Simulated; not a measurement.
Input file:

```yaml
crystal:
  lattice:
    - [3.4998763917, 0.0, 0.0]
    - [-1.7499381959, 3.0309818653, 0.0]
    - [0.0, 0.0, 13.7432105579]
  atoms:
    - { symbol: Te, position: [0.3333333333, 0.6666666667, 0.8828349754] }
    - { symbol: Te, position: [0.6666666667, 0.3333333333, 0.1171650246] }
    - { symbol: Te, position: [0.6666666667, 0.3333333333, 0.3828349754] }
    - { symbol: Te, position: [0.3333333333, 0.6666666667, 0.6171650246] }
    - { symbol: W, position: [0.3333333333, 0.6666666667, 0.25] }
    - { symbol: W, position: [0.6666666667, 0.3333333333, 0.75] }
basis:
  ecutwfc: 420
kpoints:
  mp_grid: { grid: [9, 9, 2] }
hamiltonian:
  xc: pbe
  dispersion: d3bj
scf:
  occupations: { method: gaussian, width: 0.02 }
output:
  forces: true
  stress: true
  eigenvalues: true
relax:
  adjacent_minimum: "off"
  f_tol: 0.005
  max_steps: 80
  cell: { stress_tol: 0.05 }
```

Run as
```bash
dft run input.yaml --threads 1 --pin off --max-ram 2560MiB --backend cpu --events-out ev --progress --plain --runs-dir out
```

These are results of an electronic-structure code, DFT PBE+D3(BJ), scalar-relativistic, plane waves, PAW, not measurements.

Part of what the program printed, abridged (iterations and final results):

```
SCF iter   1: F=—  HF=-48692.995940 eV  |F-HF|=—  |Δ(HF+E_count)|=         —  Δρ=4.04e-3  dr2=8.56e-3  ethr=1.77e-3  ⟨swp⟩=7.7  Hψ=6009  notcnv=0  defer=1
SCF iter   2: F=—  HF=-48693.003513 eV  |F-HF|=—  |Δ(HF+E_count)|=   7.57e-3  Δρ=2.35e-3  dr2=2.59e-3  ethr=9.30e-6  ⟨swp⟩=2.0  Hψ=2592  notcnv=0  defer=71
SCF iter   3: F=—  HF=-48693.007570 eV  |F-HF|=—  |Δ(HF+E_count)|=   4.06e-3  Δρ=7.90e-4  dr2=1.24e-3  ethr=2.81e-6  ⟨swp⟩=2.0  Hψ=1842  notcnv=0  defer=71
SCF iter   4: F=—  HF=-48693.007864 eV  |F-HF|=—  |Δ(HF+E_count)|=   2.94e-4  Δρ=1.08e-4  dr2=1.99e-5  ethr=1.35e-6  ⟨swp⟩=2.0  Hψ=1598  notcnv=0  defer=71
SCF iter   5: F=—  HF=-48693.007875 eV  |F-HF|=—  |Δ(HF+E_count)|=   1.16e-5  Δρ=4.45e-5  dr2=4.01e-6  ethr=2.16e-8  ⟨swp⟩=2.0  Hψ=1701  notcnv=0  defer=71
SCF iter   6: F=—  HF=-48693.007880 eV  |F-HF|=—  |Δ(HF+E_count)|=   4.68e-6  Δρ=1.24e-5  dr2=2.78e-7  ethr=4.36e-9  ⟨swp⟩=2.0  Hψ=1703  notcnv=0  defer=71
SCF iter   7: F=-48693.007880 eV  HF=-48693.007880 eV  |F-HF|=2.84e-10  |Δ(HF+E_count)|=   1.09e-7  Δρ=4.29e-6  dr2=3.66e-8  ethr=1.09e-10  ⟨swp⟩=10.0  Hψ=5277  notcnv=0
SCF 1 converged in 7 iterations: F = -48693.007880 eV  dr2 = 3.66e-8
relax step   1: F+E_penalty+E_count = -48693.00788009 eV  Δ(F+E_penalty+E_count) = +0.000e0 eV  max|allowed force component| = 7.078e-4 eV/Å  Δτ_max = 0.0000 Å  P = -0.005 GPa  Ω = 145.789 Å³  (7 SCF iters, dr2 threshold 1.00e-7 eV, accepted)
Initial density: handed on by an earlier stage of this run
Initial wavefunctions: pseudopotential atomic-orbital guess (no wavefunctions were taken with the density)
SCF iter   1: F=—  HF=-48693.007890 eV  |F-HF|=—  |Δ(HF+E_count)|=         —  Δρ=4.26e-6  dr2=3.48e-8  ethr=8.01e-8  ⟨swp⟩=3.8  Hψ=9406  notcnv=0
SCF iter   2: F=—  HF=-48693.007880 eV  |F-HF|=—  |Δ(HF+E_count)|=   9.85e-6  Δρ=2.63e-6  dr2=1.26e-8  ethr=3.78e-11  ⟨swp⟩=3.0  Hψ=2808  notcnv=0
SCF iter   3: F=—  HF=-48693.007880 eV  |F-HF|=—  |Δ(HF+E_count)|=   6.61e-9  Δρ=1.43e-6  dr2=5.75e-9  ethr=1.37e-11  ⟨swp⟩=2.0  Hψ=1696  notcnv=0
SCF iter   4: F=—  HF=-48693.007880 eV  |F-HF|=—  |Δ(HF+E_count)|=   1.53e-9  Δρ=4.44e-7  dr2=8.52e-10  ethr=6.25e-12  ⟨swp⟩=2.0  Hψ=1683  notcnv=0
SCF iter   5: F=-48693.007880 eV  HF=-48693.007880 eV  |F-HF|=1.46e-11  |Δ(HF+E_count)|=  2.76e-10  Δρ=1.37e-7  dr2=5.94e-11  ethr=1.00e-12  ⟨swp⟩=4.1  Hψ=4941  notcnv=0
SCF 2 converged in 5 iterations: F = -48693.007880 eV  dr2 = 5.94e-11
SCF converged after 5 iterations
Free energy (F): -48693.007880 eV
Harris-Foulkes:  -48693.007880 eV  (|F-HF|=1.46e-11)
Internal energy: -48693.007880 eV  (E = F + TS)
E sigma→0 (E₀):  -48693.007880 eV
Fermi energy:    13.895825 eV
--- Per-component energies (eV) ---
  E_band       = -1158.057832
  E_kinetic    = 1628.706009
  E_local      = -6547.513496  (includes V_loc(G=0)·N_el)
  E_nonlocal   = -1236.542686
  E_hartree    = 3834.070864
  E_xc         = -1033.049700
  E_vxc        = -897.173130  (∫ρ·V_xc dr)
  E_paw        = -35776.952017  (= ΣΔE_a)
  E_vpaw       = -1773.675788  (= ΣTr[D̂ρ^β])
  E_aug_tail   = -0.000763  (compensation charges beyond the density's cutoff)
  E_ewald      = -9558.436679
  E_disp       = -3.289412  (pairwise vdW)
  E_smearing   =  0.000000  (= −TS)
--- Forces (eV/Å), atoms counted from 1 ---
  atom   1  Te     0.00000000     0.00000000     0.00072203
  atom   2  Te     0.00000000     0.00000000    -0.00072203
  atom   3  Te     0.00000000     0.00000000     0.00072203
  atom   4  Te     0.00000000     0.00000000    -0.00072203
  atom   5  W      0.00000000     0.00000000     0.00000000
  atom   6  W      0.00000000     0.00000000     0.00000000
--- Stress (GPa, compression-positive) ---
       -0.001312       0.000000       0.000000
        0.000000      -0.001312       0.000000
        0.000000       0.000000      -0.010522
  P = ⅓ Tr σ = -0.0044 GPa (-0.044 kbar)
--- Band table (eV; the first three rows and the last of 24) ---
  k-point 0: bands = ["-60.4791", "-60.4791", "-24.7596", "-24.7596", "-24.7137", "-24.7137", "-24.7137", "-24.7137", "-23.3221", "-23.3221", "-23.3217", "-23.3217", "-23.3101", "-23.3101", "-23.3099", "-23.3099", "-23.2673", "-23.2673", "-23.2647", "-23.2647", "-23.2606", "-23.2587", "-23.2526", "-23.2526", "-23.2524", "-23.2507", "-23.2507", "-23.2504", "-0.0728", "0.3079", "0.9278", "1.5792", "6.7891", "8.3238", "9.9101", "11.5712", "11.5712", "11.5947", "11.5947", "12.2853", "12.4793", "12.4793", "12.5375", "12.5375", "13.0763", "13.4680", "16.4286", "16.4286", "16.5884", "16.5884", "16.5936", "16.5936", "16.9451", "16.9451", "18.5821", "19.3021"]
  k-point 1: bands = ["-60.4791", "-60.4791", "-24.7596", "-24.7596", "-24.7137", "-24.7137", "-24.7137", "-24.7137", "-23.3219", "-23.3219", "-23.3219", "-23.3219", "-23.3100", "-23.3100", "-23.3100", "-23.3100", "-23.2661", "-23.2661", "-23.2661", "-23.2661", "-23.2598", "-23.2598", "-23.2516", "-23.2516", "-23.2516", "-23.2516", "-23.2513", "-23.2513", "0.0710", "0.0710", "1.2925", "1.2925", "7.3836", "7.3836", "11.1469", "11.1469", "11.5826", "11.5826", "11.5826", "11.5826", "12.5085", "12.5085", "12.5085", "12.5085", "13.3741", "13.3741", "16.4584", "16.4584", "16.4584", "16.4584", "16.8183", "16.8183", "16.8183", "16.8183", "19.0362", "19.0362"]
  k-point 2: bands = ["-60.4787", "-60.4787", "-24.7621", "-24.7621", "-24.7255", "-24.7255", "-24.7173", "-24.7173", "-23.3196", "-23.3195", "-23.3192", "-23.3191", "-23.3113", "-23.3113", "-23.3084", "-23.3082", "-23.2676", "-23.2650", "-23.2649", "-23.2626", "-23.2597", "-23.2593", "-23.2520", "-23.2518", "-23.2515", "-23.2509", "-23.2494", "-23.2491", "0.1146", "0.4946", "1.0627", "1.6934", "7.0074", "8.5340", "9.8494", "11.0794", "11.1357", "11.7153", "11.7560", "11.8260", "12.2102", "12.2868", "12.3445", "12.3777", "13.2373", "13.2440", "15.9324", "16.0162", "16.0493", "16.0515", "16.2044", "16.5458", "16.6316", "16.8529", "19.2600", "20.0029"]
  k-point 23: bands = ["-60.4747", "-60.4747", "-24.7952", "-24.7952", "-24.7825", "-24.7825", "-24.7813", "-24.7813", "-23.3100", "-23.3100", "-23.3086", "-23.3086", "-23.3062", "-23.3062", "-23.2956", "-23.2956", "-23.2726", "-23.2726", "-23.2724", "-23.2724", "-23.2402", "-23.2402", "-23.2398", "-23.2398", "-23.2379", "-23.2379", "-23.2311", "-23.2311", "2.7534", "2.7534", "2.9422", "2.9422", "8.1660", "8.1660", "8.4045", "8.4045", "9.1648", "9.1648", "9.4566", "9.4566", "10.5580", "10.5580", "11.2416", "11.2416", "13.2644", "13.2644", "14.5695", "14.5695", "15.2312", "15.2312", "16.2130", "16.2130", "17.0752", "17.0752", "18.4894", "18.4894"]
--- Relaxed structure (1 steps of the walk, 1 accepted, 1 SCFs on fresh bases) ---
  F+E_penalty+E_count = -48693.00788011 eV   max|allowed force component| = 7.220e-4 eV/Å   (the final SCF, on the basis selected at the relaxed cell)
  cell:  # Å, volume = 145.7888 Å³
    - [3.49987639, 0.0, 0.0]
    - [-1.74993819, 3.03098186, 0.0]
    - [0.0, 0.0, 13.7432105579]
  atoms:
    - { symbol: Te, position: [0.33333333, 0.66666666, 0.8828349754] }
    - { symbol: Te, position: [0.66666666, 0.33333333, 0.1171650246] }
    - { symbol: Te, position: [0.66666666, 0.33333333, 0.3828349754] }
    - { symbol: Te, position: [0.33333333, 0.66666666, 0.6171650246] }
    - { symbol: W, position: [0.33333333, 0.66666666, 0.25] }
    - { symbol: W, position: [0.66666666, 0.33333333, 0.75] }
```

The relaxation met its thresholds.

It took 25 s on 1 thread of Arm Neoverse V1, on a shared host, peak memory 0.47 GiB.

Spin–orbit coupling is left out, which can shift energies with elements as heavy as these. An atom lies near a switch of its D3 coefficient C6 between reference coordination numbers, so the dispersion energy changes steeply there and can make or shift the minimum.